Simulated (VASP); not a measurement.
Runs of VASP 6.6.1 on GaNi. All rows change the cell; the cell of one of them follows. Symmetry: P4/mmm, No. 123, tetragonal system. The conventional cell has a = 3.093 Å, b = 3.093 Å, c = 2.698 Å, α = 90.00°, β = 90.00°, γ = 90.00°. Ga (site symmetry 4/mmm) has 8 Ni at 2.57 Å and 2 Ga at 2.70 Å as nearest neighbours. Around Ni (site symmetry 4/mmm) lie 8 Ga at 2.57 Å and 2 Ni at 2.70 Å. The cell comes from a database or a generator and needn't be the stable form of this composition.

```tsv
cell	further INCAR settings	gap on the mesh (eV)	pressure (GPa)
biaxial strain in the a-b plane, c and atoms relaxed: +6.0 %	ALGO = Fast; EDIFF = 1e-06; NBANDS = 18	none	(b)
biaxial strain in the a-b plane, c and atoms relaxed: +2.0 %	ALGO = Fast; EDIFF = 1e-07; NBANDS = 18	none	(a)
biaxial strain in the a-b plane, c and atoms relaxed: +6.0 %	ALGO = Fast; EDIFF = 1e-07; NBANDS = 18	none	-9.5
biaxial strain in the a-b plane, c and atoms relaxed: +2.0 %	ALGO = Fast; EDIFF = 1e-06; NBANDS = 18	none	-0.7
the same crystal in its conventional cell	ALGO = Fast; EDIFF = 1e-06; NBANDS = 18	none	0.4
```

Alike in all rows: task single point; level PBE; potentials or basis VASP PAW PBE potentials, release 64 (Ga_d, Ni); no spin polarisation; k mesh 14 × 14 × 14; cutoff (eV) 520; smearing gaussian 0.1 eV.

**Question.** Fill in the values left out.

**Answer.** (a) -3.6; (b) -3.9.

A k mesh can miss the band edges, and the runs leave out spin-orbit coupling on Ga.

A gap of «none» marks a metal or a gap under the smearing width.

Run times: 5 timed runs behind this (PBE single point; inputs of 2 atoms) took 22 to 59 s of wall time each (median 52 s), on one MPI rank of Intel Xeon 6975P-C (Granite Rapids). Launch command: `mpirun -np 1 vasp_std > vasp.out`. The hosts were shared with other jobs.
